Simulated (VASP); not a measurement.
# InAs (P6_3mc) in VASP: a series of runs

Runs on InAs. Level: PBE. Tasks: single point, relaxation of cell and atoms.

Everything below comes from runs of VASP 6.6.1. Logs are shortened: lines on timing, memory, paths and dates and some standing lists are left out, and cuts for length are marked.

### Step 1. Starting point

The structure is hexagonal, space group P6_3mc (No. 186). The conventional cell has a = 4.311 Å, b = 4.311 Å, c = 7.089 Å, α = 90.00°, β = 90.00°, γ = 120.00°. In (site symmetry 3m) is surrounded by 4 As at 2.64 to 2.65 Å. As (site symmetry 3m) has 4 In at 2.64 to 2.65 Å as nearest neighbours.

Measurements of this composition are mostly on another form, of space group No. 216.

### Step 2. Single point, PBE

The input, INCAR:

```
SYSTEM = InAs
PREC = Accurate
ENCUT = 520
EDIFF = 1E-6
ISMEAR = 0
SIGMA = 0.016
LREAL = .False.
LASPH = .True.
NELM = 60
ALGO = Normal
ISIF = 2
LWAVE = .False.
LCHARG = .True.
GGA = PE
LELF = .True.
LVHAR = .True.
NBANDS = 26
```

The input, KPOINTS:

```
regular mesh
0
Gamma
  7 7 4
  0 0 0
```

The input, POSCAR:

```
InAs
1.0
    4.3113997005      0.0000000000      0.0000000000
   -2.1556998503      3.7337816665      0.0000000000
    0.0000000000      0.0000000000      7.0887855800
In As
2 2
Direct
    0.3333333333      0.6666666667      0.0005881400
    0.6666666667      0.3333333333      0.5005881400
    0.3333333333      0.6666666667      0.3749118600
    0.6666666667      0.3333333333      0.8749118600
```

Potentials or basis: VASP PAW PBE potentials, release 64 (In_d, As).

Started as:

```
$ cat potpaw_PBE.64/In_d/POTCAR potpaw_PBE.64/As/POTCAR > POTCAR
$ mpirun -np 1 vasp_std > vasp.out
```

OUTCAR:

```text
SYSTEM = InAs
   PREC = Accurate
   ENCUT = 520
   EDIFF = 1E-6
   ISMEAR = 0
   LREAL = .False.
   LASPH = .True.
   NELM = 60
   ISIF = 2
   GGA = PE

 ion  position               nearest neighbor table
   1  0.333  0.667  0.001-   4 2.64   4 2.64   4 2.64   3 2.65
   2  0.667  0.333  0.501-   3 2.64   3 2.64   3 2.64   4 2.65
   3  0.333  0.667  0.375-   2 2.64   2 2.64   2 2.64   1 2.65
   4  0.667  0.333  0.875-   1 2.64   1 2.64   1 2.64   2 2.65

  LATTYP: Found a hexagonal cell.
 ALAT       =     4.3113997005
 C/A-ratio  =     1.6441958697

  Lattice vectors:

 A1 = (   4.3113997005,   0.0000000000,   0.0000000000)
 A2 = (  -2.1556998503,   3.7337816665,   0.0000000000)
 A3 = (   0.0000000000,   0.0000000000,   7.0887855800)

Analysis of symmetry for initial positions (statically):
=====================================================================
 Subroutine PRICEL returns:
 Original cell was already a primitive cell.

 Routine SETGRP: Setting up the symmetry group for a
 hexagonal supercell.

 Subroutine GETGRP returns: Found 12 space group operations
 (whereof  6 operations were pure point group operations)
 out of a pool of 24 trial point group operations.

The static configuration has the point symmetry C_3v.
 The point group associated with its full space group is C_6v.

Analysis of symmetry for dynamics (positions and initial velocities):
=====================================================================
 Subroutine PRICEL returns:
 Original cell was already a primitive cell.

 Routine SETGRP: Setting up the symmetry group for a
 hexagonal supercell.

 Subroutine GETGRP returns: Found 12 space group operations
 (whereof  6 operations were pure point group operations)
 out of a pool of 24 trial point group operations.

The dynamic configuration has the point symmetry C_3v.
 The point group associated with its full space group is C_6v.

 Subroutine INISYM returns: Found 12 space group operations
 (whereof  6 operations are pure point group operations),
 and found     1 'primitive' translations

----------------------------------------------------------------------------------------

                                     Primitive cell

  volume of cell :     114.1140

  direct lattice vectors                    reciprocal lattice vectors
     4.311399700  0.000000000  0.000000000     0.231943236  0.133912490  0.000000000
    -2.155699850  3.733781667  0.000000000     0.000000000  0.267824980  0.000000000
     0.000000000  0.000000000  7.088785580     0.000000000  0.000000000  0.141067887

  length of vectors
     4.311399700  4.311399701  7.088785580     0.267824980  0.267824980  0.141067887

  position of ions in fractional coordinates (direct lattice)
     0.333333333  0.666666667  0.000588140
     0.666666667  0.333333333  0.500588140
     0.333333333  0.666666667  0.374911860
     0.666666667  0.333333333  0.874911860

  ion indices of the primitive-cell ions
   primitive index   ion index
                 1           1
                 2           2
                 3           3
                 4           4

----------------------------------------------------------------------------------------

 KPOINTS: regular mesh

Automatic generation of k-mesh.
 Grid dimensions read from file:
 generate k-points for:    7    7    4

 Generating k-lattice:

  Cartesian coordinates                     Fractional coordinates (reciprocal lattice)
     0.033134748  0.019130356  0.000000000     0.142857143 -0.000000000  0.000000000
     0.000000000  0.038260711  0.000000000     0.000000000  0.142857143  0.000000000
     0.000000000  0.000000000  0.035266972     0.000000000  0.000000000  0.250000000

  Length of vectors
     0.038260711  0.038260711  0.035266972

  Shift w.r.t. Gamma in fractional coordinates (k-lattice)
     0.000000000  0.000000000  0.000000000

 Subroutine IBZKPT returns following result:
 ===========================================

 Found     24 irreducible k-points:

 Following reciprocal coordinates:
            Coordinates               Weight
  0.000000  0.000000  0.000000      1.000000
  0.142857 -0.000000  0.000000      6.000000
  0.285714 -0.000000  0.000000      6.000000
  0.428571  0.000000  0.000000      6.000000
  0.142857  0.142857  0.000000      6.000000
  0.285714  0.142857  0.000000     12.000000
[... 16 lines left out ...]
  0.428571  0.142857  0.500000      6.000000
  0.285714  0.285714  0.500000      6.000000
   k-points           NKPTS =     24   k-points in BZ     NKDIM =     24   number of bands    NBANDS=     26
   number of dos      NEDOS =    301   number of ions     NIONS =      4
   total plane-waves  NPLWV =  55296
   dimension x,y,z NGX =    32 NGY =   32 NGZ =   54
   dimension x,y,z NGXF=    64 NGYF=   64 NGZF=  108
   ions per type =               2   2
   NGX,Y,Z   is equivalent  to a cutoff of  12.34, 12.34, 12.66 a.u.
   NGXF,Y,Z  is equivalent  to a cutoff of  24.68, 24.68, 25.33 a.u.
 SYSTEM =  InAs
   PREC   = accura    normal or accurate (medium, high low for compatibility)
   ISTART =      0    job   : 0-new  1-cont  2-samecut
   ICHARG =      2    charge: 1-file 2-atom 10-const
   ISPIN  =      1    spin polarized calculation?
   LNONCOLLINEAR =      F non collinear calculations
   LSORBIT =      F    spin-orbit coupling
   LASPH  =      T    aspherical Exc in radial PAW
   ENCUT  =  520.0 eV  38.22 Ry    6.18 a.u.   8.02  8.02 13.18*2*pi/ulx,y,z
   NELM   =     60;   NELMIN=  2; NELMDL= -5     # of ELM steps
   EDIFF  = 0.1E-05   stopping-criterion for ELM
   LREAL  =      F    real-space projection
   EDIFFG = 0.1E-04   stopping-criterion for IOM
   NSW    =      0    number of steps for IOM
   IBRION =     -1    ionic relax: 0-MD 1-quasi-New 2-CG
   NFREE  =      0    steps in history (QN), initial steepest desc. (CG)
   ISIF   =      2    stress and relaxation
   ISYM   =      2    0-nonsym 1-usesym 2-fastsym
   POTIM  = 0.5000    time-step for ionic-motion
   TEBEG  =    0.0;   TEEND  =   0.0 temperature during run
   PSTRESS=    0.0 pullay stress
   NELECT =      36.0000    total number of electrons
   NUPDOWN=      -1.0000    fix difference up-down
   EMIN   =  10.00;   EMAX   =-10.00  energy-range for DOS
   EFERMI =   0.00;   METHOD = LEGACY
   ISMEAR =     0;   SIGMA  =   0.02  broadening in eV -4-tet -1-fermi 0-gaus
   EFERMI_NEDOS =   21; number of points for ismear=-14 and -15
   IALGO  =     38    algorithm
   IMIX   =      4    mixing-type and parameters
     AMIX     =   0.40;   BMIX     =  1.00
     AMIX_MAG =   1.60;   BMIX_MAG =  1.00
  volume/ion in A,a.u.               =      28.53       192.52
  Fermi-wavevector in a.u.,A,eV,Ry     =   1.114455  2.106015 16.898580  1.242011
  Thomas-Fermi vector in A             =   2.251050
   LORBIT       =      0    0 simple, 1 ext, 2 COOP (PROOUT), +10 PAW based schemes
   GGA     = PE    functional components
   LHFCALC =     F    Hartree Fock is set to
   AEXX    =    0.0000 exact exchange contribution
   IVDW    =     0    specifies the selected vdW correction
   LEPSILON=     F    determine dielectric tensor
   LRPA    =     F    only Hartree local field effects (RPA)
 non-spin polarized calculation
 Gauss-broadening in eV      SIGMA  =   0.02
  energy-cutoff  :      520.00
  volume of cell :      114.11
 maximum number of plane-waves:      3091
   NGX = 17   NGY = 17   NGZ = 27

 number of electron      36.0000008 magnetization

 Free energy of the ion-electron system (eV)
  ---------------------------------------------------
  ext. energy  EPLUGINS =         0.00000000
  ---------------------------------------------------
  free energy    TOTEN  =       -15.37074180 eV

  energy without entropy =      -15.37064969  energy(sigma->0) =      -15.37069575

 E-fermi :   4.2453     XC(G=0):  -8.9481

 val. band max:        4.2453055162   @ k =   0.0000   0.0000   0.0000
 cond. band min:       4.2453055458   @ k =   0.0000   0.0000   0.0000
 fundamental gap:      0.0000000296
 Fermi energy:         4.2453055311

 k-point     1 :       0.0000    0.0000    0.0000
  band No.  band energies     occupation
      1     -10.2476      2.00000
      2     -10.1395      2.00000
      3     -10.1354      2.00000
      4     -10.1354      2.00000
      5     -10.1177      2.00000
      6     -10.1177      2.00000
[... 18 lines left out ...]
     25       9.5126      0.00000
     26      11.3853      0.00000

 k-point     2 :       0.1429   -0.0000    0.0000
  band No.  band energies     occupation
      1     -10.2581      2.00000
      2     -10.1589      2.00000
      3     -10.1327      2.00000
      4     -10.1287      2.00000
      5     -10.1091      2.00000
      6     -10.1090      2.00000
[... 18 lines left out ...]
     25      10.1252      0.00000
     26      10.6951      0.00000

 k-point     3 :       0.2857   -0.0000    0.0000
  band No.  band energies     occupation
      1     -10.2802      2.00000
      2     -10.2081      2.00000
      3     -10.1201      2.00000
      4     -10.1164      2.00000
      5     -10.0907      2.00000
      6     -10.0893      2.00000
[... 18 lines left out ...]
     25      10.7364      0.00000
     26      10.9166      0.00000

 k-point     4 :       0.4286    0.0000    0.0000
  band No.  band energies     occupation
      1     -10.2958      2.00000
      2     -10.2467      2.00000
      3     -10.1114      2.00000
      4     -10.1098      2.00000
      5     -10.0774      2.00000
      6     -10.0736      2.00000
[... 18 lines left out ...]
     25      11.3598      0.00000
     26      12.4419      0.00000
[... 496 lines left out ...]
      1     -10.2612      2.00000
      2     -10.2612      2.00000
      3     -10.1019      2.00000
      4     -10.1019      2.00000
      5     -10.0941      2.00000
      6     -10.0941      2.00000
[... 18 lines left out ...]
     25      10.5500      0.00000
     26      10.5500      0.00000

 k-point    23 :       0.4286    0.1429    0.5000
  band No.  band energies     occupation
      1     -10.2726      2.00000
      2     -10.2726      2.00000
      3     -10.0964      2.00000
      4     -10.0964      2.00000
      5     -10.0920      2.00000
      6     -10.0920      2.00000
[... 18 lines left out ...]
     25      11.6709      0.00000
     26      11.6709      0.00000

 k-point    24 :       0.2857    0.2857    0.5000
  band No.  band energies     occupation
      1     -10.2707      2.00000
      2     -10.2707      2.00000
      3     -10.0964      2.00000
      4     -10.0964      2.00000
      5     -10.0915      2.00000
      6     -10.0915      2.00000
[... 18 lines left out ...]
     25      10.7002      0.00000
     26      10.7002      0.00000

------------------------ aborting loop because EDIFF is reached ----------------------------------------

  FORCE on cell =-STRESS in cart. coord.  units (eV):
  Direction    XX          YY          ZZ          XY          YZ          ZX
  --------------------------------------------------------------------------------------
  -------------------------------------------------------------------------------------
  Total        1.4515043      1.4515043      1.4020312     -0.0000000     -0.0000000      0.0000000
  in kB       20.3793287     20.3793287     19.6847194     -0.0000000     -0.0000000      0.0000000
  external PRESSURE =      20.1477923 kB  Pullay stress =       0.0000000 kB

 VOLUME and BASIS-vectors are now :
 -----------------------------------------------------------------------------
  energy-cutoff  :      520.00
  volume of cell :      114.11
      direct lattice vectors                 reciprocal lattice vectors
     4.311399700  0.000000000  0.000000000     0.231943236  0.133912490  0.000000000
    -2.155699850  3.733781667  0.000000000     0.000000000  0.267824980  0.000000000
     0.000000000  0.000000000  7.088785580     0.000000000  0.000000000  0.141067887

 POSITION                                       TOTAL-FORCE (eV/Angst)
 -----------------------------------------------------------------------------------
     -0.00000      2.48919      0.00417        -0.000000     -0.000000      0.010256
      2.15570      1.24459      3.54856         0.000000      0.000000      0.010256
     -0.00000      2.48919      2.65767        -0.000000      0.000000     -0.010256
      2.15570      1.24459      6.20206         0.000000     -0.000000     -0.010256
 -----------------------------------------------------------------------------------
    total drift:                               -0.000000      0.000000      0.000399

  FREE ENERGIE OF THE ION-ELECTRON SYSTEM (eV)
  ---------------------------------------------------
  free  energy   TOTEN  =       -15.3707418018 eV

  energy  without entropy=      -15.3706496893  energy(sigma->0) =      -15.37069575
```

Run time: 29 s. Hardware: 1 thread of AMD EPYC 9R45 (Zen 5), shared host; peak memory 0.22 GiB.

What came out:

```
Free energy            : -15.3707 eV
Pressure               : 2.0 GPa
Largest force          : 0.010 eV/Å
Band gap on the k mesh : none (metal or under the smearing width)
```

Forces on the atoms (eV/Å):
```
In   0.000  0.000  0.010
In   0.000  0.000  0.010
As   0.000  0.000 -0.010
As   0.000  0.000 -0.010
```

Caveat: this crystal is a semiconductor, whose small gap the functional closes, so the metal is an error of the method.

(Part 1 of 2 ends here.)
